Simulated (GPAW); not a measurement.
# AlPt (Pm-3m) in GPAW: further runs

The runs below take AlPt through equation of state, phonons, with LDA, PBEsol, r2SCAN, PBE.

Everything below comes from runs of GPAW 26.7.0. Logs are shortened: lines on timing, memory, paths and dates and some standing lists are left out, and cuts for length are marked. The log counts tension as positive stress, the text compression.

## (1) The crystal as given

It takes space group Pm-3m (No. 221, cubic). The conventional cell has a = 3.092 Å, b = 3.092 Å, c = 3.092 Å, α = 90.00°, β = 90.00°, γ = 90.00°. Around Pt (site symmetry m-3m) lie 8 Al at 2.68 Å. Al (site symmetry m-3m) is surrounded by 8 Pt at 2.68 Å.

Measurements of this composition are mostly on another form, of space group No. 198.

## (2) Equation of state, LDA

The input, run.py:

```python
from ase import Atoms
from ase.eos import EquationOfState
from ase.io import Trajectory
from ase.units import GPa
from gpaw import GPAW, PW

atoms = Atoms(['Pt', 'Al'],
              cell=[[3.091546, 0.0, 0.0],
                    [0.0, 3.091546, 0.0],
                    [0.0, 0.0, 3.091546]],
              scaled_positions=[[0.5, 0.5, 0.5],
                                [0.0, 0.0, 0.0]],
              pbc=True)

traj = Trajectory('eos.traj', 'w')
volumes, energies = [], []
for x in [0.94, 0.96, 0.98, 1.0, 1.02, 1.04, 1.06]:
    a = atoms.copy()
    a.set_cell(atoms.cell * x**(1 / 3), scale_atoms=True)
    calc = GPAW(mode=PW(600),
                xc='LDA',
                kpts={'size': (9, 9, 9), 'gamma': True},
                occupations={'name': 'fermi-dirac', 'width': 0.05},
                nbands=20,
                convergence={'density': 1e-05, 'energy': 1e-05},
                maxiter=150,
                txt=f'eos-{x:.2f}.txt')
    a.calc = calc
    energies.append(a.get_potential_energy(force_consistent=True))
    volumes.append(a.get_volume())
    p = -a.get_stress()[:3].mean() / GPa
    calc.write(f'eos-{x:.2f}.gpw')
    traj.write(a)
    print(f'{x:.2f} {volumes[-1]:10.4f} A^3 {energies[-1]:14.6f} eV {p:9.3f} GPa', flush=True)

v0, e0, B = EquationOfState(volumes, energies, eos='birchmurnaghan').fit()
print(f'V0 = {v0:.4f} A^3, E0 = {e0:.6f} eV, B0 = {B / GPa:.2f} GPa')
```

Potentials or basis: the program's PAW data sets (release 1.2.1) made for this functional, pw.

On the command line:

```
> OMP_NUM_THREADS=1 python run.py
```

What it wrote:

```text
__  _  _
 | _ |_)|_||  |
 |__||  | ||/\| - 26.7.0

Input parameters:
  mode=PW(ecut=600.0),
  convergence={'density': 1e-05, 'energy': 1e-05},
  kpts=MonkhorstPack(size=(9, 9, 9), gamma=True),
  maxiter=150,
  nbands=20,
  occupations=Occupations(name='fermi-dirac', width=0.05),
  xc=XC(name='LDA')

Diagonalizing LCAO Hamiltonian
Converting LCAO to pw mode
   .------.
  /|      |
 * |      |
 | |  Pt  |
 | .------.
 |/      /
 Al-----*

Atoms  # Å, Bohr magnetons
|   | symbol |        x |        y |        z |    initial magnetic moments |
|---|--------|----------|----------|----------|-----------------------------|
| 0 |     Pt | 1.514218 | 1.514218 | 1.514218 | ( 0.0000,  0.0000,  0.0000) |
| 1 |     Al | 0.000000 | 0.000000 | 0.000000 | ( 0.0000,  0.0000,  0.0000) |

Unit cell  # Å
| periodic |        x |        y |        z |  lengths |    angles |
|----------|----------|----------|----------|----------|-----------|
|      yes | 3.028436 | 0.000000 | 0.000000 | 3.028436 | 90.000000 |
|      yes | 0.000000 | 3.028436 | 0.000000 | 3.028436 | 90.000000 |
|      yes | 0.000000 | 0.000000 | 3.028436 | 3.028436 | 90.000000 |

Number of symmetries: 48
Symmetry operations  # r_c * U_cc + t_c -> r_c
|    | kind |            matrix            |
|----|------|------------------------------|
|  0 |  E   |  1, 0, 0,  0, 1, 0,  0, 0, 1 |
|  1 |  σ   |  1, 0, 0,  0, 1, 0,  0, 0,-1 |
|  2 |  σ   |  1, 0, 0,  0, 0, 1,  0, 1, 0 |
|  3 |  C4  |  1, 0, 0,  0, 0, 1,  0,-1, 0 |
|  4 |  C4  |  1, 0, 0,  0, 0,-1,  0, 1, 0 |
|  5 |  σ   |  1, 0, 0,  0, 0,-1,  0,-1, 0 |
|  6 |  σ   |  1, 0, 0,  0,-1, 0,  0, 0, 1 |
|  7 |  C2  |  1, 0, 0,  0,-1, 0,  0, 0,-1 |
|  8 |  σ   |  0, 1, 0,  1, 0, 0,  0, 0, 1 |
|  9 |  C2  |  0, 1, 0,  1, 0, 0,  0, 0,-1 |
| 10 |  C3  |  0, 1, 0,  0, 0, 1,  1, 0, 0 |
| 11 |  S6  |  0, 1, 0,  0, 0, 1, -1, 0, 0 |
| 12 |  S6  |  0, 1, 0,  0, 0,-1,  1, 0, 0 |
| 13 |  C3  |  0, 1, 0,  0, 0,-1, -1, 0, 0 |
| 14 |  C4  |  0, 1, 0, -1, 0, 0,  0, 0, 1 |
| 15 |  S4  |  0, 1, 0, -1, 0, 0,  0, 0,-1 |
| 16 |  C3  |  0, 0, 1,  1, 0, 0,  0, 1, 0 |
| 17 |  S6  |  0, 0, 1,  1, 0, 0,  0,-1, 0 |
| 18 |  σ   |  0, 0, 1,  0, 1, 0,  1, 0, 0 |
| 19 |  C4  |  0, 0, 1,  0, 1, 0, -1, 0, 0 |
| 20 |  C2  |  0, 0, 1,  0,-1, 0,  1, 0, 0 |
| 21 |  S4  |  0, 0, 1,  0,-1, 0, -1, 0, 0 |
| 22 |  S6  |  0, 0, 1, -1, 0, 0,  0, 1, 0 |
| 23 |  C3  |  0, 0, 1, -1, 0, 0,  0,-1, 0 |
| 24 |  S6  |  0, 0,-1,  1, 0, 0,  0, 1, 0 |
| 25 |  C3  |  0, 0,-1,  1, 0, 0,  0,-1, 0 |
| 26 |  C4  |  0, 0,-1,  0, 1, 0,  1, 0, 0 |
| 27 |  σ   |  0, 0,-1,  0, 1, 0, -1, 0, 0 |
| 28 |  S4  |  0, 0,-1,  0,-1, 0,  1, 0, 0 |
| 29 |  C2  |  0, 0,-1,  0,-1, 0, -1, 0, 0 |
| 30 |  C3  |  0, 0,-1, -1, 0, 0,  0, 1, 0 |
| 31 |  S6  |  0, 0,-1, -1, 0, 0,  0,-1, 0 |
| 32 |  C4  |  0,-1, 0,  1, 0, 0,  0, 0, 1 |
| 33 |  S4  |  0,-1, 0,  1, 0, 0,  0, 0,-1 |
| 34 |  S6  |  0,-1, 0,  0, 0, 1,  1, 0, 0 |
| 35 |  C3  |  0,-1, 0,  0, 0, 1, -1, 0, 0 |
| 36 |  C3  |  0,-1, 0,  0, 0,-1,  1, 0, 0 |
| 37 |  S6  |  0,-1, 0,  0, 0,-1, -1, 0, 0 |
| 38 |  σ   |  0,-1, 0, -1, 0, 0,  0, 0, 1 |
| 39 |  C2  |  0,-1, 0, -1, 0, 0,  0, 0,-1 |
| 40 |  σ   | -1, 0, 0,  0, 1, 0,  0, 0, 1 |
| 41 |  C2  | -1, 0, 0,  0, 1, 0,  0, 0,-1 |
| 42 |  C2  | -1, 0, 0,  0, 0, 1,  0, 1, 0 |
| 43 |  S4  | -1, 0, 0,  0, 0, 1,  0,-1, 0 |
| 44 |  S4  | -1, 0, 0,  0, 0,-1,  0, 1, 0 |
| 45 |  C2  | -1, 0, 0,  0, 0,-1,  0,-1, 0 |
| 46 |  C2  | -1, 0, 0,  0,-1, 0,  0, 0, 1 |
| 47 |  i   | -1, 0, 0,  0,-1, 0,  0, 0,-1 |

BZ-sampling:
  Number of BZ points: 729
  Number of IBZ points: 35

  Monkhorst-Pack size: [9, 9, 9]
  Monkhorst-Pack shift: [0, 0, 0]

K-points  # in reciprocal-cell coordinates
|     |                                coordinates |     weight |
|-----|--------------------------------------------|------------|
|   0 | (  0.00000000,   0.00000000,   0.00000000) | 0.00137174 |
|   1 | (  0.11111111,   0.00000000,   0.00000000) | 0.00823045 |
|   2 | (  0.11111111,   0.11111111,   0.00000000) | 0.01646091 |
|   3 | (  0.11111111,   0.11111111,   0.11111111) | 0.01097394 |
|   4 | (  0.22222222,   0.00000000,   0.00000000) | 0.00823045 |
|   5 | (  0.22222222,   0.11111111,   0.00000000) | 0.03292181 |
|   6 | (  0.22222222,   0.11111111,   0.11111111) | 0.03292181 |
|   7 | (  0.22222222,   0.22222222,   0.00000000) | 0.01646091 |
|   8 | (  0.22222222,   0.22222222,   0.11111111) | 0.03292181 |
|   9 | (  0.22222222,   0.22222222,   0.22222222) | 0.01097394 |
| ... |                                            |            |
|  34 | (  0.44444444,   0.44444444,   0.44444444) | 0.01097394 |

Plane wave coefficients: 943
Cutoff: 600.0 eV

Spin-components: 1 (collinear spins)
Bands:           20
Projectors:      11
Spin-degeneracy: 2
Datatype:        complex128

Parallelization:
  kpt:    1
  domain: 1
  band:   1

Density:
  Valence electrons: 19.0
  Components: 1
  Grid points: [18 18 18]
  Charge: 0.0  # |e|

Potential:
  Grid points: [18 18 18]

species:
  Pt:
    name:    Platinum
    Z:       78.0
    valence: 16
    core:    62
    charge:  0.0  # [|e|]
    compensation charges:
      type: gauss
      rc: 0.41  # [Å]
      lmax: 2
    cutoffs:
      filter: 2.26  # [Å]
      core: 2.26  # [Å]
    projectors
    | kind |    occ | energy [eV] | rcut [Å] |
    |------|--------|-------------|----------|
    |   6s |  1.000 |      -5.930 |    1.307 |
    |   5p |  6.000 |     -56.318 |    1.371 |
    |   6p |  0.000 |      -0.962 |    1.371 |
    |   5d |  9.000 |      -6.387 |    1.307 |
    |    s |        |      21.281 |    1.307 |
    |    d |        |      20.825 |    1.307 |

    Using partial waves for Pt as LCAO basis

  Al:
    name:    Aluminium
    Z:       13.0
    valence: 3
    core:    10
    charge:  0.0  # [|e|]
    compensation charges:
      type: gauss
      rc: 0.34  # [Å]
      lmax: 2
    cutoffs:
      filter: 1.91  # [Å]
      core: 2.36  # [Å]
    projectors
    | kind |    occ | energy [eV] | rcut [Å] |
    |------|--------|-------------|----------|
    |   3s |  2.000 |      -7.830 |    1.085 |
    |   3p |  1.000 |      -2.783 |    1.085 |
    |    s |        |      19.382 |    1.085 |
    |    p |        |      24.428 |    1.085 |
    |    d |        |       0.000 |    1.085 |

    Using partial waves for Al as LCAO basis

Reference energy: -506675.170176  # eV

eigensolver:
  PPCG
  Converge bands: occupied
  niter=2

density mixing:
  MSR1-Mixer
  Pratt-step length: 0.05
  Maximum mixing coefficient: 0.75
  Old densities: 10
  SVD Regularization: 0.005
  Good broyden scale: 1.0
  Trust region scale: 1.0
  Backstep threshold: 4.0
  History deletion threshold: 6.0
  Fourier metric: weight=20.0, sigma=0.015

occupation numbers:
  Fermi-Dirac:
    width: 0.0500  # eV

poisson solver:
  ecut: 4800.0  # eV

xc functional:
  name: None

convergence criteria:
- Maximum integral of absolute [dens]ity change: 1e-05 electrons / valence electron
- Maximum [total energy] change in last 3 cyles: 1e-05 eV / valence electron
- Maximum integral of absolute [eigenst]ate change: 4e-08 eV^2 / valence electron
maximum number of iterations: 150

SCF iterations
|iter     | |      energy | eigst |  dens |
|---------|-|-------------|-------|-------|
|iter:   1| |  -14.709500 | +0.38 |       |
|iter:   2| |  -14.505208 | -2.51 | -1.07 |
|iter:   3| |  -13.966506 | -1.92 | -1.13 |
|iter:   4| |  -13.943584 | -3.41 | -1.77 |
|iter:   5| |  -13.938867 | -3.65 | -2.06 |
|iter:   6| |  -13.939054 | -4.60 | -2.77 |
|iter:   7| |  -13.939067 | -5.90 | -3.46 |
|iter:   8| |  -13.939065c| -7.82c| -4.08 |
|iter:   9| |  -13.939065c| -8.19c| -4.44 |
|iter:  10| |  -13.939065c| -9.54c| -6.14c|

Converged in 10 steps
Energy contributions relative to reference atoms: (reference = -506675.170176)

Energy contributions:
  Kinetic:           5.833893
  Coulomb:          -4.500550
  Zero:             -0.555138
  External:          0.000000
  Xc:              -14.713777
  Entropy:          -0.006985
  Spinorbit:         0.000000
  ----------------------------
  Free energy:     -13.942557
  Extrapolated:    -13.939065

dipole moment: (-5.194466, -5.194466, -5.194466)  # |e|*Ang

Fermi level: 11.386
Eigenvalues  # (at kpt = [0.000, 0.000, 0.000])
| band index |      eig [eV] | occ [0-2] |
|------------|---------------|-----------|
|          0 |       -41.971 |     2.000 |
|          1 |       -41.971 |     2.000 |
|          2 |       -41.971 |     2.000 |
|          3 |        -0.675 |     2.000 |
|          4 |         5.362 |     2.000 |
|          5 |         5.362 |     2.000 |
[... 9 lines left out ...]
|         15 |        29.867 |     0.000 |
|         16 |        29.867 |     0.000 |
|        ... |               |           |
|         19 |        31.131 |     0.000 |

No gap
No difference between direct/indirect transitions

Stress tensor  # eV/Ang^3
|         x |         y |         z |
|-----------|-----------|-----------|
| -0.016458 |  0.000000 |  0.000000 |
|  0.000000 | -0.016458 |  0.000000 |
|  0.000000 |  0.000000 | -0.016458 |

# Writing to eos-0.94.gpw (mode='')
```

stdout:

```text
0.94    27.7751 A^3     -13.942557 eV     2.637 GPa
0.96    28.3660 A^3     -13.943977 eV    -1.861 GPa
0.98    28.9570 A^3     -13.929765 eV    -5.847 GPa
1.00    29.5479 A^3     -13.901700 eV    -9.378 GPa
1.02    30.1389 A^3     -13.861375 eV   -12.502 GPa
1.04    30.7299 A^3     -13.810212 eV   -15.260 GPa
1.06    31.3208 A^3     -13.749482 eV   -17.693 GPa
V0 = 28.1186 A^3, E0 = -13.945401 eV, B0 = 212.21 GPa
```

Wall time 77 s (1 thread of Intel Xeon Platinum 8375C at 2.90GHz (Ice Lake), shared host); peak memory 0.2 GiB.

What came out:

| Property | Result |
| --- | --- |
| Equilibrium volume | 14.06 Å³/atom |
| Bulk modulus | 212 GPa |
| Pressure derivative of the bulk modulus | 4.8 |

Energy against volume, from the lowest point:
| volume (Å³/atom) | energy (meV/atom) |
| --- | --- |
| 13.888 | 0.71 |
| 14.183 | 0.00 |
| 14.478 | 7.11 |
| 14.774 | 21.14 |
| 15.069 | 41.30 |
| 15.365 | 66.88 |
| 15.660 | 97.25 |

## (3) Equation of state, PBEsol

run.py, as its differences from that of step 2:

```diff
@@ -4,3 +4,5 @@
 from ase.units import GPa
-from gpaw import GPAW, PW
+from gpaw import GPAW, PW, setup_paths
+
+setup_paths.insert(0, '.')
 
@@ -20,3 +22,3 @@
     calc = GPAW(mode=PW(600),
-                xc='LDA',
+                xc='PBEsol',
                 kpts={'size': (9, 9, 9), 'gamma': True},
```

Potentials or basis: PAW data sets generated in the run's folder for this functional, pw.

On the command line:

```
> gpaw-setup -f PBEsol Al Pt
> OMP_NUM_THREADS=1 python run.py
```

What it wrote:

```text
__  _  _
 | _ |_)|_||  |
 |__||  | ||/\| - 26.7.0

Input parameters:
  mode=PW(ecut=600.0),
  convergence={'density': 1e-05, 'energy': 1e-05},
  kpts=MonkhorstPack(size=(9, 9, 9), gamma=True),
  maxiter=150,
  nbands=20,
  occupations=Occupations(name='fermi-dirac', width=0.05),
  xc=XC(name='PBEsol')

Diagonalizing LCAO Hamiltonian
Converting LCAO to pw mode
   .------.
  /|      |
 * |      |
 | |  Pt  |
 | .------.
 |/      /
 Al-----*

Atoms  # Å, Bohr magnetons
|   | symbol |        x |        y |        z |    initial magnetic moments |
|---|--------|----------|----------|----------|-----------------------------|
| 0 |     Pt | 1.514218 | 1.514218 | 1.514218 | ( 0.0000,  0.0000,  0.0000) |
| 1 |     Al | 0.000000 | 0.000000 | 0.000000 | ( 0.0000,  0.0000,  0.0000) |

Unit cell  # Å
| periodic |        x |        y |        z |  lengths |    angles |
|----------|----------|----------|----------|----------|-----------|
|      yes | 3.028436 | 0.000000 | 0.000000 | 3.028436 | 90.000000 |
|      yes | 0.000000 | 3.028436 | 0.000000 | 3.028436 | 90.000000 |
|      yes | 0.000000 | 0.000000 | 3.028436 | 3.028436 | 90.000000 |

Number of symmetries: 48
Symmetry operations  # r_c * U_cc + t_c -> r_c
|    | kind |            matrix            |
|----|------|------------------------------|
|  0 |  E   |  1, 0, 0,  0, 1, 0,  0, 0, 1 |
|  1 |  σ   |  1, 0, 0,  0, 1, 0,  0, 0,-1 |
|  2 |  σ   |  1, 0, 0,  0, 0, 1,  0, 1, 0 |
|  3 |  C4  |  1, 0, 0,  0, 0, 1,  0,-1, 0 |
|  4 |  C4  |  1, 0, 0,  0, 0,-1,  0, 1, 0 |
|  5 |  σ   |  1, 0, 0,  0, 0,-1,  0,-1, 0 |
|  6 |  σ   |  1, 0, 0,  0,-1, 0,  0, 0, 1 |
|  7 |  C2  |  1, 0, 0,  0,-1, 0,  0, 0,-1 |
[... 162 lines left out ...]

xc functional:
  name: PBEsol with 2 nearest neighbor stencil

convergence criteria:
- Maximum integral of absolute [dens]ity change: 1e-05 electrons / valence electron
- Maximum [total energy] change in last 3 cyles: 1e-05 eV / valence electron
- Maximum integral of absolute [eigenst]ate change: 4e-08 eV^2 / valence electron
maximum number of iterations: 150

SCF iterations
|iter     | |      energy | eigst |  dens |
|---------|-|-------------|-------|-------|
|iter:   1| |  -13.929906 | +0.38 |       |
|iter:   2| |  -13.723431 | -2.53 | -1.06 |
|iter:   3| |  -13.208445 | -1.89 | -1.12 |
|iter:   4| |  -13.194016 | -3.15 | -1.78 |
|iter:   5| |  -13.192139 | -3.32 | -2.06 |
|iter:   6| |  -13.192568 | -4.41 | -2.82 |
|iter:   7| |  -13.192624 | -5.23 | -3.39 |
|iter:   8| |  -13.192624c| -7.02 | -4.04 |
|iter:   9| |  -13.192623c| -7.34 | -4.37 |
|iter:  10| |  -13.192623c| -8.78c| -5.84c|

Converged in 10 steps
Energy contributions relative to reference atoms: (reference = -506825.718728)

Energy contributions:
  Kinetic:           5.177531
  Coulomb:          -3.957769
  Zero:             -0.543261
  External:          0.000000
  Xc:              -13.865662
  Entropy:          -0.006926
  Spinorbit:         0.000000
  ----------------------------
  Free energy:     -13.196086
  Extrapolated:    -13.192623

dipole moment: (-5.173363, -5.173363, -5.173363)  # |e|*Ang

Fermi level: 11.561
Eigenvalues  # (at kpt = [0.000, 0.000, 0.000])
| band index |      eig [eV] | occ [0-2] |
|------------|---------------|-----------|
|          0 |       -41.794 |     2.000 |
|          1 |       -41.794 |     2.000 |
|          2 |       -41.794 |     2.000 |
|          3 |        -0.520 |     2.000 |
|          4 |         5.517 |     2.000 |
|          5 |         5.517 |     2.000 |
[... 9 lines left out ...]
|         15 |        29.974 |     0.000 |
|         16 |        29.974 |     0.000 |
|        ... |               |           |
|         19 |        31.408 |     0.000 |

No gap
No difference between direct/indirect transitions

Stress tensor  # eV/Ang^3
|         x |         y |         z |
|-----------|-----------|-----------|
| -0.046502 |  0.000000 |  0.000000 |
|  0.000000 | -0.046502 |  0.000000 |
|  0.000000 |  0.000000 | -0.046502 |

# Writing to eos-0.94.gpw (mode='')
```

Wall time 81 s (1 thread of Intel Xeon Platinum 8375C at 2.90GHz (Ice Lake), shared host); peak memory 0.22 GiB.

What came out:

* Equilibrium volume: 14.37 Å³/atom
* Bulk modulus: 201 GPa
* Pressure derivative of the bulk modulus: 4.8

Energy against volume, from the lowest point:
| volume (Å³/atom) | energy (meV/atom) |
| --- | --- |
| 13.888 | 10.48 |
| 14.183 | 1.13 |
| 14.478 | 0.00 |
| 14.774 | 6.18 |
| 15.069 | 18.84 |
| 15.365 | 37.28 |
| 15.660 | 60.82 |

## (4) Equation of state, r2SCAN

run.py, as its differences from that of step 3:

```diff
@@ -4,5 +4,3 @@
 from ase.units import GPa
-from gpaw import GPAW, PW, setup_paths
-
-setup_paths.insert(0, '.')
+from gpaw import GPAW, PW
 
@@ -22,3 +20,3 @@
     calc = GPAW(mode=PW(600),
-                xc='PBEsol',
+                xc='MGGA_X_R2SCAN+MGGA_C_R2SCAN',
                 kpts={'size': (9, 9, 9), 'gamma': True},
```

Potentials or basis: GPAW PAW data sets (gpaw-data 1.2.1), pw.

On the command line:

```
> OMP_NUM_THREADS=1 python run.py
```

Wall time 3.9 min (1 thread of Intel Xeon Platinum 8375C at 2.90GHz (Ice Lake), shared host); peak memory 1 GiB.

The run converged. Its results:

| Item | Value |
| --- | --- |
| Equilibrium volume | 14.50 Å³/atom (rough: see the caveat) |
| Bulk modulus | 203 GPa (rough) |

Energy against volume, from the lowest point:
```tsv
volume (Å³/atom)	energy (meV/atom)
13.888	17.51
14.183	4.45
14.478	0.00
14.774	3.24
15.069	13.31
15.365	29.50
15.660	51.09
```

Caveat: the PAW data sets were made with another functional, which shifts forces and pressure a little.

(Part 1 of 2 ends here.)
